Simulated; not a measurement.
**TlBr under strains and displacements**

These are results of DFT PBE, scalar-relativistic, plane waves, PAW, not measurements.

Cutoff 420 eV; k points 8×8×8 on the computed 2-atom cell (Γ-centred); Gaussian smearing, width 0.02 eV; no spin polarisation.

Reference cell:

```
CELL_PARAMETERS angstrom
0.00000 3.34204 3.34204
3.34204 0.00000 3.34204
3.34204 3.34204 0.00000
ATOMIC_POSITIONS crystal
Tl 0.00000 0.00000 0.00000
Br 0.50000 0.50000 0.50000
```

Each variant moves atoms of this cell by the vectors given, if any (Å), and then applies a symmetric strain (tensor components, Cartesian axes). The reference cell isn't relaxed at this level. Energies are per atom at zero smearing, counted from the lowest variant. Pressure is positive in compression.

1. strain (xx yy zz yz xz xy, %) 4.84 4.27 4.84 0.38 -1.00 0.38; moves: Tl1 (0.146, 0.141, 0.146); Br2 (-0.146, -0.141, -0.146)
2. strain (xx yy zz yz xz xy, %) -1.29 -1.29 -1.29 0.00 0.00 0.00
3. strain (xx yy zz yz xz xy, %) -3.64 -3.64 -3.64 0.00 0.00 0.00
4. strain (xx yy zz yz xz xy, %) 3.60 3.60 3.60 0.00 0.00 0.00
5. strain (xx yy zz yz xz xy, %) -0.74 -2.65 -4.70 1.41 -0.68 -0.81; moves: Tl1 (0.024, 0.018, -0.001); Br2 (-0.024, -0.018, 0.001)
6. strain (xx yy zz yz xz xy, %) 1.90 1.90 1.90 0.00 0.00 0.00

| result | ΔE (meV/atom) | P (GPa) | largest force (eV/Å) | gap on mesh (eV) |
| --- | --- | --- | --- | --- |
| A | 51.7 | 3.56 | 0.00 | 1.73 |
| B | 7.4 | -0.90 | 0.00 | 2.49 |
| C | 29.2 | -0.42 | 0.15 | 2.63 |
| D | 12.8 | 1.56 | 0.00 | 2.03 |
| E | 38.8 | 2.79 | 0.05 | 1.74 |
| F | 0.0 | -0.25 | 0.00 | 2.35 |

Task: Which variant gave which result?

Result: A is 3, B is 4, C is 1, D is 2, E is 5, F is 6.

Spin-orbit coupling is left out, which matters for the bands of heavy elements.

This rock-salt form isn't the usual stable structure of the compound.

Cost: 6 timed runs behind this (PBE single point; inputs of 2 atoms) took 4.4 to 45 s of wall time each (median 6.7 s), on one thread (processor not recorded). Launch command: `dft run input.yaml --threads 1 --pin off --max-ram 1331MiB --backend cpu --events-out ev --progress --plain --runs-dir out`. The program was a development build.
